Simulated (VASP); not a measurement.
The system is LaZn.

```
La Zn
1.0
     3.75000    0.00000    0.00000
     0.00000    3.75000    0.00000
     0.00000    0.00000    3.75000
La Zn
1 1
Direct
  0.50000 0.50000 0.50000
  0.00000 0.00000 0.00000
```

```yaml
Program: VASP 6.6.1
Task: single point
Functional: PBE
Potentials_or_basis: VASP PAW PBE potentials, release 64 (La, Zn)
Cutoff: 520 eV
k_mesh: 7 × 7 × 7
Occupations: fermi-dirac, width 0.05 eV
Spin: no spin polarisation
```

On this cell: pressure 0.7 GPa; largest force zero by symmetry; band gap on the k mesh none (metal or under the smearing width).

The same run follows on a disturbed copy (atoms moved at random, drawn with an rms of 0.05 Å):

```
La Zn
1.0
     3.75000    0.00000    0.00000
     0.00000    3.75000    0.00000
     0.00000    0.00000    3.75000
La Zn
1 1
Direct
  0.49848 0.49861 0.49915
  0.99407 0.00485 0.99246
```

Question: What does the disturbed cell give?

Answer: The energy (extrapolated to zero smearing) moves by +0.9 meV/atom; pressure 0.7 GPa; largest force 0.088 eV/Å; band gap on the k mesh none (metal or under the smearing width).

Forces on the atoms (eV/Å):
```
La  -0.039  0.054 -0.058
Zn   0.039 -0.054  0.058
```

Time and hardware: of two timed runs behind this (PBE single point; inputs of 2 atoms), the shorter took 19 s of wall time and the longer 2.2 min, on one MPI rank of Intel Xeon Platinum 8488C (Sapphire Rapids). Launch command: `mpirun -np 1 vasp_std > vasp.out`. The hosts were shared with other jobs, which can slow a run.
